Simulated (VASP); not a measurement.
The system is ZrO2.

```
Zr O
1.0
     5.26000    0.00000    0.00000
     0.00000    5.06800    0.00000
     0.00000    0.00000    5.07700
Zr O
4 8
Direct
  0.53000 0.73300 0.25000
  0.47000 0.26700 0.75000
  0.03000 0.26700 0.25000
  0.97000 0.73300 0.75000
  0.72900 0.46300 0.50000
  0.27100 0.53700 0.00000
  0.22900 0.53700 0.50000
  0.77100 0.46300 0.00000
  0.86100 0.93200 0.39400
  0.13900 0.06800 0.89400
  0.36100 0.06800 0.39400
  0.63900 0.93200 0.89400
```

Measurements of this composition are mostly on another form, of space group No. 14.

- Program: VASP 6.6.1
- Task: relaxation of cell and atoms
- Functional: BLYP
- Dispersion: D3(BJ)
- Potentials or basis: VASP PAW PBE potentials, release 64 (Zr_sv, O)
- Cutoff: 600 eV
- k mesh: 5 × 5 × 5
- Occupations: fermi-dirac, width 0.05 eV
- Spin: no spin polarisation

At the start: pressure 4.9 GPa; volume 11.28 Å³/atom.

Q: Where does the relaxation end?

A: Over 24 steps the energy falls by 5.0 meV/atom and the volume is 11.49 Å³/atom (+1.9 %); space group Pca2_1 (No. 29, to 0.05 Å).

The path:
| step | energy change (eV) | largest force (eV/Å) | pressure (GPa) | volume (Å³) |
| --- | --- | --- | --- | --- |
| 1 | 0.0000 | 0.2706 | 4.93 | 135.34 |
| 2 | 0.0309 | 0.1696 | -6.45 | 142.26 |
| 3 | -0.0527 | 0.1658 | -0.41 | 138.34 |
| 4 | -0.0527 | 0.1672 | -0.30 | 138.28 |
| 5 | -0.0570 | 0.0847 | 0.10 | 138.08 |
| 6 | -0.0570 | 0.1030 | 0.16 | 138.05 |
| 7 | -0.0584 | 0.0530 | -0.08 | 138.17 |
| 8 | -0.0584 | 0.0534 | -0.06 | 138.16 |
| 9 | -0.0591 | 0.0338 | 0.01 | 138.11 |
| 10 | -0.0593 | 0.0250 | 0.14 | 138.03 |
| 11 | -0.0593 | 0.0216 | 0.11 | 138.05 |
| 12 | -0.0594 | 0.0188 | -0.18 | 138.21 |
| 13 | -0.0594 | 0.0193 | -0.14 | 138.18 |
| 14 | -0.0596 | 0.0179 | -0.13 | 138.17 |
| 15 | -0.0598 | 0.0225 | -0.10 | 138.13 |
| 16 | -0.0599 | 0.0461 | -0.05 | 138.05 |
| 17 | -0.0601 | 0.0315 | -0.02 | 138.01 |
| 18 | -0.0602 | 0.0303 | 0.06 | 137.94 |
| 19 | -0.0603 | 0.0211 | 0.01 | 137.96 |
| 20 | -0.0604 | 0.0099 | -0.05 | 137.99 |
| 21 | -0.0604 | 0.0072 | -0.01 | 137.95 |
| 22 | -0.0604 | 0.0066 | 0.09 | 137.90 |
| 23 | -0.0604 | 0.0070 | 0.07 | 137.92 |
| 24 | -0.0604 | 0.0049 | 0.03 | 137.93 |

Final structure:
```yaml
crystal:
  lattice:
    - [5.30311, 0.00000, 0.00000]
    - [0.00000, 5.08750, 0.00000]
    - [0.00000, 0.00000, 5.11257]
  atoms:
    - { symbol: Zr, position: [0.53073, 0.73346, 0.25229] }
    - { symbol: Zr, position: [0.46927, 0.26654, 0.75229] }
    - { symbol: Zr, position: [0.03073, 0.26654, 0.25229] }
    - { symbol: Zr, position: [0.96927, 0.73346, 0.75229] }
    - { symbol: O, position: [0.73091, 0.46141, 0.50039] }
    - { symbol: O, position: [0.26909, 0.53859, 0.00039] }
    - { symbol: O, position: [0.23091, 0.53859, 0.50039] }
    - { symbol: O, position: [0.76909, 0.46141, 0.00039] }
    - { symbol: O, position: [0.86711, 0.93079, 0.39132] }
    - { symbol: O, position: [0.13289, 0.06921, 0.89132] }
    - { symbol: O, position: [0.36711, 0.06921, 0.39132] }
    - { symbol: O, position: [0.63289, 0.93079, 0.89132] }
```

Caveat: the PAW data sets were made with another functional, which shifts forces and pressure a little.

Run time: the BLYP+D3(BJ) cell relaxation behind this (12 atoms in its input) took 27 min of wall time on one MPI rank of Intel Xeon 6975P-C (Granite Rapids). The command was `mpirun -np 1 vasp_std > vasp.out`. The host was shared with other jobs.
